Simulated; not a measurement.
InAs:

```
In As
1.0
     4.31140    0.00000    0.00000
    -2.15570    3.73378    0.00000
     0.00000    0.00000    7.08879
In As
2 2
Direct
  0.33333 0.66667 0.00059
  0.66667 0.33333 0.50059
  0.33333 0.66667 0.37491
  0.66667 0.33333 0.87491
```

Measurements of this composition are mostly on another form, of space group No. 216.

```yaml
Program: an electronic-structure code
Task: relaxation of cell and atoms
Functional: rPW86-PBE
Dispersion: rVV10
Potentials_or_basis: built-in PAW
Cutoff: "420 eV (not typed: the program's choice for these potentials)"
k_mesh: 7 × 7 × 4
Occupations: fermi-dirac, width 0.05 eV
Spin: no spin polarisation
```

At the start: volume 28.53 Å³/atom.

Question: Where does the relaxation end?

Answer: It ends after 5 steps and the volume is 30.04 Å³/atom (+5.3 %); space group P6_3mc (No. 186, to 0.05 Å).

Step by step:
| step | energy change (eV) | largest force (eV/Å) | volume (Å³) |
| --- | --- | --- | --- |
| 1 | 0.0000 | 0.0230 | 114.11 |
| 2 | -0.0376 | 0.0175 | 123.04 |
| 3 | -0.0482 | 0.0038 | 120.42 |
| 4 | -0.0483 | 0.0000 | 120.15 |
| 5 | -0.0497 | 0.0000 | 120.15 |

Final structure:
```xyz
4
Lattice="4.3839 0.0000 0.0000 -2.1920 3.7966 0.0000 0.0000 0.0000 7.2190" Properties=species:S:1:pos:R:3 pbc="T T T"
In    0.0000    2.5310    0.0059
In    2.1920    1.2655    3.6154
As    0.0000    2.5310    2.7048
As    2.1920    1.2655    6.3144
```

Caveat: the plane-wave basis is chosen anew once the cell has moved, so the energies of steps on either side of that aren't comparable; the PAW data sets come from PBE, with cores solved anew for the run's functional, which leaves a small shift of forces and pressure.

Timing: the run behind this (4 atoms in its input) needed 25 s of wall time on 2 threads of Arm Neoverse V1, with a peak memory of 0.45 GiB. The command was `dft run input.yaml --threads 2 --pin off --max-ram 5120MiB --backend cpu --events-out ev --progress --plain --runs-dir out`. The host was shared, so the time is rough. The program was a development build.
